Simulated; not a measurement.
# Calculated with an electronic-structure code: LaSi, vacancy hop by nudged elastic band

input.yaml:

```yaml
crystal:
  lattice:
    - [8.43015, 0.0, 0.0]
    - [0.0, 8.027756, 0.0]
    - [0.0, 0.0, 6.056027]
  atoms:
    - { symbol: La, position: [0.17927485, 0.12378973, 0.11298498] }
    - { symbol: La, position: [0.32039668, 0.37831868, 0.61583559] }
    - { symbol: La, position: [0.67950604, 0.12215834, 0.39289627] }
    - { symbol: La, position: [0.81881961, 0.37333548, 0.88517139] }
    - { symbol: Si, position: [0.03047187, 0.12480825, 0.61037373] }
    - { symbol: Si, position: [0.47455053, 0.37765878, 0.10925052] }
    - { symbol: Si, position: [0.53118476, 0.1248736, 0.89268072] }
    - { symbol: Si, position: [0.97072644, 0.37337388, 0.39457716] }
    - { symbol: La, position: [0.18126364, 0.62177119, 0.11944937] }
    - { symbol: La, position: [0.31863035, 0.880006, 0.60880749] }
    - { symbol: La, position: [0.68114827, 0.61923804, 0.38277722] }
    - { symbol: Si, position: [0.03038204, 0.6213113, 0.61140737] }
    - { symbol: Si, position: [0.46850136, 0.87406133, 0.10662176] }
    - { symbol: Si, position: [0.53474854, 0.6275664, 0.89153918] }
    - { symbol: Si, position: [0.96930676, 0.8740157, 0.39821675] }
kpoints:
  mp_grid: { grid: [2, 2, 2] }
magnetization:
  spin_polarized: false
scf:
  occupations: { method: gaussian, width: 0.1 }
hamiltonian:
  pseudopotentials: { kind: paw }
  xc: pbe
basis:
  ecutwfc: 420
neb:
  images: 3
  relax_end_points: true
  climbing: true
  f_tol: 0.05
  max_iterations: 40
  order_check: false
  final_atoms:
    - { symbol: La, position: [0.17927485, 0.12378973, 0.11298498] }
    - { symbol: La, position: [0.32039668, 0.37831868, 0.61583559] }
    - { symbol: La, position: [0.67950604, 0.12215834, 0.39289627] }
    - { symbol: La, position: [0.82197486, 0.86886639, 0.88894154] }
    - { symbol: Si, position: [0.03047187, 0.12480825, 0.61037373] }
    - { symbol: Si, position: [0.47455053, 0.37765878, 0.10925052] }
    - { symbol: Si, position: [0.53118476, 0.1248736, 0.89268072] }
    - { symbol: Si, position: [0.97072644, 0.37337388, 0.39457716] }
    - { symbol: La, position: [0.18126364, 0.62177119, 0.11944937] }
    - { symbol: La, position: [0.31863035, 0.880006, 0.60880749] }
    - { symbol: La, position: [0.68114827, 0.61923804, 0.38277722] }
    - { symbol: Si, position: [0.03038204, 0.6213113, 0.61140737] }
    - { symbol: Si, position: [0.46850136, 0.87406133, 0.10662176] }
    - { symbol: Si, position: [0.53474854, 0.6275664, 0.89153918] }
    - { symbol: Si, position: [0.96930676, 0.8740157, 0.39821675] }
```

Launch command:

```bash
dft run input.yaml --threads 4 --pin off --max-ram 8192MiB --backend cpu --events-out ev --progress --plain --runs-dir out
```

Origin of the cell: a database entry, scaled a little.

The cell is 1×2×1 cells of LaSi with one La taken out; atom 4 (La) hops into the empty site, 3.98 Å away before the end points are relaxed. All atoms were shaken by about 0.02 Å first.

Output (shortened):

```
Warning: neb: disabling space-group detection — the band's intermediate images generally break the endpoint symmetry, so no spatial operation reduces the k-mesh or symmetrises the density, ex […]
Pseudopotentials: kind: paw
Pseudopotential: La, paw, valence charge 11, recommended cutoff 420 eV (normal), La.paw
Pseudopotential: Si, paw, valence charge 4, recommended cutoff 420 eV (normal), Si.paw
Functional definition: PBE
  exchange = pbe_x(kappa = kappa, mu = beta*pi^2/3)
  correlation = pbe_c(beta = beta)
parallel-image band execution: 3 concurrent image workers
NEB image 0
Crystal: 15 atoms, lattice volume = 409.843 Å³
Basis set: ecut = 420 eV, 7987 PW (Γ), exchange–correlation on 120×108×90 points (8 copies of the dense FFT grid, shifted against one another)
Bands: 70, of which v1, the nominal top of the filled ones, is band 55 counted from 1 (54 counted from 0)
[… 6 lines left out …]
Initial density: superposition of atomic densities (neutral atoms: chi_scale 0, normalization atom), corrected by the library's trained network
Functional: x = pbe(κ = 0.804, μ = 0.219515), c = pbe(β = 0.066725)
SCF iter   1: F=—  HF=-48846.200598 eV  Δρ=3.55e-3  dr2=1.42e-1
SCF iter   2: F=—  HF=-48846.191047 eV  Δρ=1.68e-3  dr2=2.95e-2  defer=51
SCF iter   3: F=—  HF=-48846.187202 eV  Δρ=5.77e-4  dr2=5.25e-3  defer=51
[… 2 lines left out …]
SCF iter   6: F=—  HF=-48846.186750 eV  Δρ=2.10e-5  dr2=4.76e-6  defer=51
SCF iter   7: F=—  HF=-48846.186750 eV  Δρ=8.02e-6  dr2=5.54e-7  defer=51
SCF iter   8: F=-48846.186750 eV  HF=-48846.186750 eV  Δρ=3.03e-6  dr2=9.92e-8
NEB iter   1: max|band force component| = 5.407e0 eV/Å  barrier→ = 4.1812 eV  barrier← = 4.1812 eV  Δτ_max = 0.2000 Å  (48 SCF iters)
NEB iter   2: max|band force component| = 3.984e0 eV/Å  barrier→ = 3.2957 eV  barrier← = 3.2957 eV  Δτ_max = 0.1987 Å  (27 SCF iters)
NEB iter   3: max|band force component| = 1.230e0 eV/Å  barrier→ = 2.1110 eV  barrier← = 2.1110 eV  Δτ_max = 0.1981 Å  (27 SCF iters)
NEB iter   4: max|band force component| = 3.397e-1 eV/Å  barrier→ = 1.8789 eV  barrier← = 1.8789 eV  CI = image 2  Δτ_max = 0.0498 Å  (25 SCF iters)
NEB iter   5: max|band force component| = 1.387e-1 eV/Å  barrier→ = 1.8320 eV  barrier← = 1.8320 eV  CI = image 2  Δτ_max = 0.0693 Å  (21 SCF iters)
NEB iter   6: max|band force component| = 1.225e-1 eV/Å  barrier→ = 1.8179 eV  barrier← = 1.8179 eV  CI = image 2  Δτ_max = 0.0157 Å  (21 SCF iters)
NEB iter   7: max|band force component| = 2.574e-2 eV/Å  barrier→ = 1.8158 eV  barrier← = 1.8158 eV  CI = image 2  Δτ_max = 0.0000 Å  (19 SCF iters)
--- NEB band (5 images, 7 band iterations, 188 SCF iterations, 61 more in tests of the images' electronic states and relaxations of end points) ---
  forward barrier  = 1.815756 eV
  backward barrier = 1.815751 eV
  lagrangian_above_aufbau_ev (what the smearing adds, to first order; not taken off the barriers): saddle image -0.029186 eV, end points -0.037454 and -0.037606 eV
  climbing image's point = of an order that was not read
  energies are F+E_penalty+E_count in eV, relative to image 0
  image     s (Å)  Δ vs image 0  max|band force component| (eV/Å)
      0    0.0000      0.000000                                 —
      1    1.0787      1.255454                          1.521e-2
  *   2    2.1577      1.815756                          2.574e-2
      3    3.2386      1.258141                          1.472e-2
      4    4.3192      0.000005                                 —
```

The converged band:

```csv
image,path over all atoms (Å),ΔF (eV),La x,y,z (Å)
0,0.00,0.000,6.92,3.01,5.36
1,1.08,1.255,7.04,3.98,5.66
2,2.16,1.816,7.14,5.01,5.97
3,3.24,1.258,7.04,6.04,5.66
4,4.32,0.000,6.92,7.02,5.36
```

Relaxed start, forces in eV/Å:

```xyz
15
Lattice="8.430 0.000 0.000 0.000 8.028 0.000 0.000 0.000 6.056" Properties=species:S:1:pos:R:3:forces:R:3 pbc="T T T" image=0
La    1.469    0.975    0.657    0.001   -0.001   -0.002
La    2.719    3.006    3.732    0.001    0.000    0.001
La    5.766    0.935    2.354    0.000    0.001    0.000
La    6.917    3.006    5.357    0.000    0.000    0.000
Si    0.282    1.013    3.681    0.000   -0.001    0.000
Si    3.911    3.006    0.742   -0.001   -0.001   -0.001
Si    4.504    1.008    5.432    0.000    0.000    0.000
Si    8.160    3.006    2.302    0.000    0.000    0.000
La    1.469    5.037    0.657    0.000    0.000   -0.001
La    2.711    7.020    3.723    0.000    0.000    0.000
La    5.765    5.076    2.355    0.001   -0.001    0.000
Si    0.282    4.999    3.681   -0.001    0.000    0.000
Si    3.922    7.020    0.725   -0.002    0.000   -0.001
Si    4.503    5.004    5.432    0.001    0.001    0.001
Si    8.224    7.019    2.365    0.000    0.001    0.001
```

Highest image (2), forces in eV/Å:

```xyz
15
Lattice="8.430 0.000 0.000 0.000 8.028 0.000 0.000 0.000 6.056" Properties=species:S:1:pos:R:3:forces:R:3 pbc="T T T" image=2
La    1.401    0.997    0.504   -0.014    0.001   -0.001
La    2.649    2.955    3.708   -0.006    0.013    0.000
La    5.840    0.998    2.267    0.014   -0.003   -0.003
La    7.137    5.010    5.968    0.005    0.001   -0.023
Si    0.277    0.998    3.478   -0.002    0.001    0.009
Si    3.950    2.956    0.748    0.013   -0.003    0.006
Si    4.487    0.998    5.409    0.000    0.000    0.010
Si    8.193    3.033    2.182   -0.004    0.001   -0.015
La    1.677    5.012    0.760   -0.009   -0.001    0.002
La    2.649    7.068    3.708   -0.004   -0.012   -0.001
La    5.613    5.011    2.566   -0.004    0.003    0.018
Si    0.308    5.012    3.544   -0.020    0.000    0.026
Si    3.950    7.068    0.748    0.012    0.003    0.006
Si    4.293    5.012    5.435    0.022    0.000   -0.016
Si    8.193    6.990    2.182   -0.003   -0.003   -0.016
```

Relaxed end, forces in eV/Å:

```xyz
15
Lattice="8.430 0.000 0.000 0.000 8.028 0.000 0.000 0.000 6.056" Properties=species:S:1:pos:R:3:forces:R:3 pbc="T T T" image=4
La    1.470    1.020    0.659    0.001    0.004   -0.002
La    2.713    3.003    3.724   -0.003   -0.001    0.000
La    5.767    1.060    2.356    0.000   -0.002   -0.001
La    6.919    7.017    5.358   -0.004    0.000    0.001
Si    0.284    0.983    3.683    0.001    0.000    0.000
Si    3.923    3.003    0.726   -0.001    0.000    0.000
Si    4.505    0.988    5.433    0.002   -0.002    0.001
Si    8.226    3.003    2.367    0.001    0.000    0.001
La    1.471    4.987    0.659    0.000   -0.004   -0.001
La    2.721    7.017    3.733    0.001    0.001    0.000
La    5.768    4.946    2.356   -0.001    0.002   -0.001
Si    0.284    5.024    3.683    0.001   -0.001    0.001
Si    3.912    7.017    0.743    0.002    0.000   -0.001
Si    4.505    5.019    5.434    0.002    0.002    0.001
Si    8.162    7.017    2.303   -0.002    0.000    0.000
```

Barrier of this path: 1.82 eV forwards, 1.82 eV backwards, after 7 band iterations.

Caveats: no moments, though an odd count or open d shells may carry them; no spin-orbit coupling, though heavy elements are present; the k mesh is coarse if the cell is a metal; a small cell with a neutral vacancy and no spin, whose shape can make like sites unlike; the cell is held at a rescaled volume, and strain moves barriers; the hop was drawn among near neighbours and need not be the easiest path; few images and a loose tolerance, and neither the top nor the ends were tested for their order.

The run took 96 s on 4 threads of Intel(R) Xeon(R) 6975P-C (Granite Rapids), with other jobs on the host, peak memory 1.8 GiB, from the program's own first density.
